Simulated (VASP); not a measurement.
# AlP (F-43m) in VASP: a series of runs, part 4 of 4

VASP 6.6.1.

### 5 G0W0 quasiparticle levels, PBE

Input file POSCAR:

```
AlP
1.0
    0.0000000000      2.7255000000      2.7255000000
    2.7255000000      0.0000000000      2.7255000000
    2.7255000000      2.7255000000      0.0000000000
P Al
1 1
Direct
    0.7500000000      0.7500000000      0.7500000000
    0.0000000000      0.0000000000      0.0000000000
```

Input file INCAR.step1:

```
ALGO = Normal
EDIFF = 1E-8
ENCUT = 450
GGA = PE
ISMEAR = 0
LASPH = True
LCHARG = False
LREAL = False
LWAVE = True
NELM = 100
PREC = Accurate
SIGMA = 0.01
```

Input file INCAR.step2:

```
ALGO = Exact
EDIFF = 1E-8
ENCUT = 450
GGA = PE
ISMEAR = 0
ISTART = 1
LASPH = True
LCHARG = False
LOPTICS = True
LREAL = False
LWAVE = True
NBANDS = 246
NELM = 1
PREC = Accurate
SIGMA = 0.01
```

Input file INCAR.step3:

```
ALGO = EVGW0
EDIFF = 1E-8
ENCUT = 450
ENCUTGW = 260
GGA = PE
ISMEAR = 0
ISTART = 1
LASPH = True
LCHARG = False
LREAL = False
LWAVE = False
NBANDS = 246
NBANDSGW = 12
NELMGW = 1
NOMEGA = 48
PREC = Accurate
PRECFOCK = Fast
SIGMA = 0.01
```

Input file KPOINTS:

```
k-points
0
Gamma
  5 5 5
```

Potentials or basis: VASP PAW PBE potentials, release 64 (P_GW, Al_GW).

Command:

```bash
> cat potpaw_PBE.64/P_GW/POTCAR potpaw_PBE.64/Al_GW/POTCAR > POTCAR
> cp INCAR.step1 INCAR
> mpirun -np 1 vasp_std > vasp.out
> cp INCAR.step2 INCAR
> mpirun -np 1 vasp_std > vasp.out
> cp INCAR.step3 INCAR
> mpirun -np 1 vasp_std > vasp.out
```

OUTCAR:

```text
EDIFF = 1E-8
   ENCUT = 450
   ENCUTGW = 260
   GGA = PE
   ISMEAR = 0
   ISTART = 1
   LASPH = True
   LREAL = False
   NELMGW = 1
   PREC = Accurate
   PRECFOCK = Fast

 Found     10 irreducible k-points:

 Following reciprocal coordinates:
            Coordinates               Weight
  0.000000  0.000000  0.000000      1.000000
  0.200000  0.000000  0.000000      8.000000
  0.400000  0.000000  0.000000      8.000000
  0.200000  0.200000  0.000000      6.000000
  0.400000  0.200000  0.000000     24.000000
 -0.400000  0.200000  0.000000     24.000000
   k-points           NKPTS =     10   k-points in BZ     NKDIM =    125   number of bands    NBANDS=    246
   number of dos      NEDOS =    301   number of ions     NIONS =      2
   total plane-waves  NPLWV =  21952
   dimension x,y,z NGX =    28 NGY =   28 NGZ =   28
   dimension x,y,z NGXF=    56 NGYF=   56 NGZF=   56
   ions per type =               1   1
   NGX,Y,Z   is equivalent  to a cutoff of  12.08, 12.08, 12.08 a.u.
   NGXF,Y,Z  is equivalent  to a cutoff of  24.15, 24.15, 24.15 a.u.
 SYSTEM =  unknown system
   PREC   = accura    normal or accurate (medium, high low for compatibility)
   ISTART =      1    job   : 0-new  1-cont  2-samecut
   ICHARG =      0    charge: 1-file 2-atom 10-const
   ISPIN  =      1    spin polarized calculation?
   LNONCOLLINEAR =      F non collinear calculations
   LSORBIT =      F    spin-orbit coupling
   LASPH  =      T    aspherical Exc in radial PAW
   ENCUT  =  450.0 eV  33.07 Ry    5.75 a.u.   6.67  6.67  6.67*2*pi/ulx,y,z
   NELM   =     60;   NELMIN=  2; NELMDL=  0     # of ELM steps
   EDIFF  = 0.1E-07   stopping-criterion for ELM
   LREAL  =      F    real-space projection
   EDIFFG = 0.1E-06   stopping-criterion for IOM
   NSW    =      0    number of steps for IOM
   IBRION =     -1    ionic relax: 0-MD 1-quasi-New 2-CG
[... 17 lines left out ...]
  Fermi-wavevector in a.u.,A,eV,Ry     =   0.953488  1.801831 12.369596  0.909140
  Thomas-Fermi vector in A             =   2.082148
   LORBIT       =      0    0 simple, 1 ext, 2 COOP (PROOUT), +10 PAW based schemes
   GGA     = PE    functional components
   LHFCALC =     T    Hartree Fock is set to
   PRECFOCK=fast      Normal, Fast or Accurate (Low or Medium for compatibility)
   ENCUT4O =  -1.0   cutoff for four orbital integrals eV
   NKREDX  =     1    reduce k-point grid by
   NKREDY  =     1    reduce k-point grid by
   NKREDZ  =     1    reduce k-point grid by
   AEXX    =    1.0000 exact exchange contribution
   HFSCREEN=    0.0000 screening length (either q_TF or 0.3 A-1)
   HFSCREENC=   0.0000 screening length for correlation (either q_TF or 0.3 A-1)
   ENCUTFOCK=  -1.0 apply spherical cutoff to Coloumb kernel
   IVDW    =     0    specifies the selected vdW correction
   LEPSILON=     F    determine dielectric tensor
   LRPA    =     F    only Hartree local field effects (RPA)
   LRPAFORCE           =     F    calculate RPA forces
   ENCUTGW             = 260.0    cutoff for response function in eV
   ENCUTGWSOFT         = 208.0    soft cutoff for Coulomb kernel in GW response function in eV
   ENCUTLF             =  -1.0    cutoff for local field effects
   NELMGW              =     1    number of iterations in solving QP/BSE equation
   NELMHF              =     1    number of iterations in the inner HF iteration
   NKREDLFX            =     1    NKREDLFY  =   1   NKREDLFZ  =   1
 non-spin polarized calculation
 Gauss-broadening in eV      SIGMA  =   0.01
  energy-cutoff  :      450.00
  volume of cell :       40.49
 maximum number of plane-waves:       893
  NGX = 16; NGY = 16; NGZ = 16
   NGX = 13   NGY = 13   NGZ = 13
 maximum number of plane-waves:       392

 QP shifts <psi_nk| G(iteration)W_0 |psi_nk>: iteration 1
 for sc-GW calculations column KS-energies equals QP-energies in previous step
 and V_xc(KS)=  KS-energies - (<T + V_ion + V_H > + <T+V_H+V_ion>^1  + <V_x>^1)

 k-point   1 :       0.0000    0.0000    0.0000
  band No.  KS-energies  QP-energies   sigma(KS)   V_xc(KS)     V^pw_x(r,r')   Z            occupation Imag(sigma)

      1      -7.6183      -8.2842     -12.1006     -11.0822     -18.4341       0.6539       2.0000       1.1140
      2       3.9200       3.1262     -13.0216     -11.9730     -14.0417       0.7571       2.0000      -0.0174
      3       3.9200       3.1262     -13.0216     -11.9730     -14.0417       0.7571       2.0000      -0.0174
      4       3.9200       3.1262     -13.0216     -11.9730     -14.0417       0.7571       2.0000      -0.0174
      5       7.2601       7.4477      -9.9062     -10.1508      -5.5839       0.7672       0.0000      -0.1203
      6       8.4772       8.7453      -9.3186      -9.6721      -4.9030       0.7583       0.0000      -0.1212
      7       8.4772       8.7453      -9.3186      -9.6721      -4.9030       0.7583       0.0000      -0.1212
      8       8.4772       8.7453      -9.3186      -9.6721      -4.9030       0.7583       0.0000      -0.1212
      9      12.7309      13.0410      -9.5310      -9.9491      -4.1786       0.7418       0.0000      -0.2234
     10      12.7309      13.0410      -9.5310      -9.9491      -4.1786       0.7418       0.0000      -0.2234
     11      14.2424      14.1858      -7.8895      -7.8142      -2.3120       0.7514       0.0000      -0.3586
     12      16.2018      16.1465      -8.1251      -8.0511      -2.1150       0.7469       0.0000      -0.6074
[... 68 lines left out ...]
      1      -5.6824      -6.3398     -12.8569     -11.9050     -18.4643       0.6906       2.0000       0.8091
      2      -1.2659      -2.0735     -11.3449     -10.1865     -14.4921       0.6972       2.0000       0.1416
      3       1.3293       0.5015     -11.8365     -10.7085     -13.7055       0.7339       2.0000       0.0119
      4       2.7666       1.9384     -12.5375     -11.4319     -13.9463       0.7491       2.0000      -0.0109
      5       7.2634       7.4268      -8.9041      -9.1157      -4.7644       0.7722       0.0000      -0.1130
      6       9.4011       9.5769      -9.7455      -9.9783      -5.0966       0.7549       0.0000      -0.1364
      7      10.0208      10.2571      -9.2854      -9.6010      -4.4013       0.7490       0.0000      -0.1553
      8      11.9901      12.1863     -10.0673     -10.3354      -4.5744       0.7319       0.0000      -0.2343
      9      13.5210      13.7235      -9.6230      -9.8982      -3.8800       0.7357       0.0000      -0.3283
     10      13.8087      13.9054      -9.1615      -9.2939      -3.1693       0.7300       0.0000      -0.3783
     11      16.5316      16.5159      -8.4851      -8.4643      -2.5301       0.7544       0.0000      -0.5572
     12      18.7700      18.9419     -10.3801     -10.6155      -3.4521       0.7298       0.0000      -0.8198

 [... further k-points ...]
```

OUTCAR.step1:

```text
EDIFF = 1E-8
   ENCUT = 450
   GGA = PE
   ISMEAR = 0
   LASPH = True
[... 176 lines left out ...]
 -----------------------------------------------------------------------------------
      4.08825      4.08825      4.08825         0.000000      0.000000      0.000000
      0.00000      0.00000      0.00000        -0.000000     -0.000000     -0.000000
 -----------------------------------------------------------------------------------
    total drift:                                0.000000      0.000000      0.000000

  FREE ENERGIE OF THE ION-ELECTRON SYSTEM (eV)
  ---------------------------------------------------
  free  energy   TOTEN  =       -10.3431731897 eV

  energy  without entropy=      -10.3431731897  energy(sigma->0) =      -10.34317319
```

OUTCAR.step2:

```text
EDIFF = 1E-8
   ENCUT = 450
   GGA = PE
   ISMEAR = 0
[... 560 lines left out ...]
  --------------------------------------------------------------------------------------------------------------
     0.00000    10.39878    10.39878    10.39878     0.00000     0.00000     0.00000
     2.30721    13.96496    13.96496    13.96496     0.00000     0.00000     0.00000
     4.61441   -12.01380   -12.01380   -12.01380    -0.00000    -0.00000    -0.00000
     6.92162    -1.01460    -1.01460    -1.01460     0.00000     0.00000     0.00000
     9.22882    -3.93433    -3.93433    -3.93433    -0.00000     0.00000    -0.00000
    11.53603    -1.43475    -1.43475    -1.43475    -0.00000     0.00000    -0.00000
[... 92 lines left out ...]
   226.10618     0.99425     0.99425     0.99425    -0.00000     0.00000    -0.00000
   228.41338     0.99437     0.99437     0.99437    -0.00000     0.00000    -0.00000
```

Run time: 9.7 min. Hardware: 1 thread of Intel Xeon Platinum 8488C (Sapphire Rapids), shared host; peak memory 0.88 GiB.

The run converged, but some of its settings lie outside the range that counts as converged, so its numbers aren't taken as properties of the crystal.

What came out:

```
Band gap on the k mesh, mean-field level : 1.81 eV, indirect (least direct gap 3.34 eV)
Quasiparticle gap                        : 2.66 eV
Least direct quasiparticle gap           : 4.32 eV
```

Caveat: bands, screening cutoff and mesh are small and nothing is extrapolated, so the quasiparticle values aren't converged; an odd mesh through Γ misses points on the zone boundary, where band edges often lie.

### 6 G0W0 quasiparticle levels, PBE

POSCAR is that of step 5.

INCAR.step1 is that of step 5.

Edit INCAR.step2 of step 5 so:

```diff
@@ -11,3 +11,3 @@
 LWAVE = True
-NBANDS = 246
+NBANDS = 28
 NELM = 1
```

Edit INCAR.step3 of step 5 so:

```diff
@@ -3,3 +3,3 @@
 ENCUT = 450
-ENCUTGW = 260
+ENCUTGW = 50
 GGA = PE
@@ -11,3 +11,3 @@
 LWAVE = False
-NBANDS = 246
+NBANDS = 28
 NBANDSGW = 12
```

Input file KPOINTS:

```
k-points
0
Gamma
  3 3 3
```

Potentials or basis: VASP PAW PBE potentials, release 64 (P_GW, Al_GW).

Command:

```bash
> cat potpaw_PBE.64/P_GW/POTCAR potpaw_PBE.64/Al_GW/POTCAR > POTCAR
> cp INCAR.step1 INCAR
> mpirun -np 1 vasp_std > vasp.out
> cp INCAR.step2 INCAR
> mpirun -np 1 vasp_std > vasp.out
> cp INCAR.step3 INCAR
> mpirun -np 1 vasp_std > vasp.out
```

OUTCAR:

```text
EDIFF = 1E-8
   ENCUT = 450
   ENCUTGW = 50
   GGA = PE
   ISMEAR = 0
   ISTART = 1
   LASPH = True
   LREAL = False
   NELMGW = 1
   PREC = Accurate
   PRECFOCK = Fast

 Found      4 irreducible k-points:

 Following reciprocal coordinates:
            Coordinates               Weight
[... 87 lines left out ...]
      2       4.0186       3.9616     -12.0608     -11.9873     -14.4720       0.7748       2.0000       0.0849
      3       4.0186       3.9616     -12.0608     -11.9873     -14.4720       0.7748       2.0000       0.0849
      4       4.0186       3.9616     -12.0608     -11.9873     -14.4720       0.7748       2.0000       0.0849
      5       7.3455       8.0554      -9.2120     -10.1275      -5.2000       0.7754       0.0000      -0.0973
      6       8.5126       9.2543      -8.6745      -9.6479      -4.7204       0.7620       0.0000      -0.1010
      7       8.5126       9.2543      -8.6745      -9.6479      -4.7204       0.7620       0.0000      -0.1010
      8       8.5126       9.2543      -8.6745      -9.6479      -4.7204       0.7620       0.0000      -0.1010
      9      12.7747      13.7494      -8.6712      -9.9378      -4.1382       0.7696       0.0000      -0.1824
     10      12.7747      13.7494      -8.6712      -9.9378      -4.1382       0.7696       0.0000      -0.1824
     11      14.2953      14.6126      -7.3253      -7.7231      -2.1975       0.7978       0.0000      -0.4374
     12      16.2347      16.6448      -7.4466      -7.9861      -2.0547       0.7601       0.0000      -0.6195
[... 36 lines left out ...]
      1      -5.3117      -5.3338     -12.0884     -12.0561     -18.5217       0.6827       2.0000       0.8721
      2      -0.9402      -1.3081     -10.9207     -10.4171     -14.5550       0.7305       2.0000       0.2270
      3       0.4339       0.0445     -10.6786     -10.1583     -13.5865       0.7486       2.0000       0.1497
      4       2.5228       2.3058     -11.5609     -11.2765     -14.1946       0.7629       2.0000       0.0962
      5       6.7839       7.2745      -8.1564      -8.7830      -4.3897       0.7830       0.0000      -0.0860
      6      10.4000      11.1618      -9.0667     -10.0455      -4.9274       0.7783       0.0000      -0.1491
      7      11.5511      12.3331      -8.7838      -9.8324      -4.1493       0.7458       0.0000      -0.2151
      8      11.8214      12.7376      -9.4325     -10.6622      -5.0235       0.7451       0.0000      -0.1903
      9      12.9114      13.7650      -8.6833      -9.8046      -4.0419       0.7612       0.0000      -0.2465
     10      12.9183      13.5428      -8.4924      -9.3301      -3.2712       0.7455       0.0000      -0.3263
     11      19.2473      19.8924      -7.8778      -8.7317      -2.4092       0.7555       0.0000      -0.7365
     12      19.7016      20.2840      -7.9559      -8.7127      -2.3057       0.7696       0.0000      -0.8491
```

OUTCAR.step2:

```text
EDIFF = 1E-8
   ENCUT = 450
   GGA = PE
   ISMEAR = 0
[... 518 lines left out ...]
  --------------------------------------------------------------------------------------------------------------
     0.00000    16.32403    16.32403    16.32403    -0.00000    -0.00000    -0.00000
     0.56504    16.61680    16.61680    16.61680    -0.00000    -0.00000    -0.00000
     1.13009    17.58430    17.58430    17.58430    -0.00000    -0.00000    -0.00000
     1.69513    19.53144    19.53144    19.53144    -0.00000    -0.00000    -0.00000
     2.26017    23.32852    23.32852    23.32852    -0.00000    -0.00000    -0.00000
     2.82521    32.15727    32.15727    32.15727    -0.00000    -0.00000    -0.00000
[... 92 lines left out ...]
    55.37421     0.89022     0.89022     0.89022     0.00000     0.00000     0.00000
    55.93925     0.89249     0.89249     0.89249     0.00000     0.00000     0.00000
```

It took 24 s on 1 thread of Intel Xeon Platinum 8488C (Sapphire Rapids), shared host; peak memory 0.24 GiB.

These settings aren't checked as converged: the numbers below hold their error.

Results:

```yaml
Band_gap_on_the_k_mesh_mean-field_level: 2.15 eV, indirect (least direct gap 3.33 eV)
Quasiparticle_gap: 2.64 eV
Least_direct_quasiparticle_gap: 4.09 eV
```

Caveat: the k mesh is coarse (spacing up to 0.67 Å⁻¹), so the values aren't converged; bands, screening cutoff and mesh are small and nothing is extrapolated, so the quasiparticle values aren't converged; an odd mesh through Γ misses points on the zone boundary, where band edges often lie.

### 7 The reference run

An earlier run on the cell as given: functional PBE; potentials or basis VASP PAW PBE potentials, release 64 (P, Al); cutoff 520 eV; k mesh 8 × 8 × 8; occupations fermi-dirac, width 0.05 eV; no spin polarisation.

- Pressure: 2.6 GPa
- Band gap on the k mesh: 1.57 eV, indirect (least direct gap 3.35 eV)
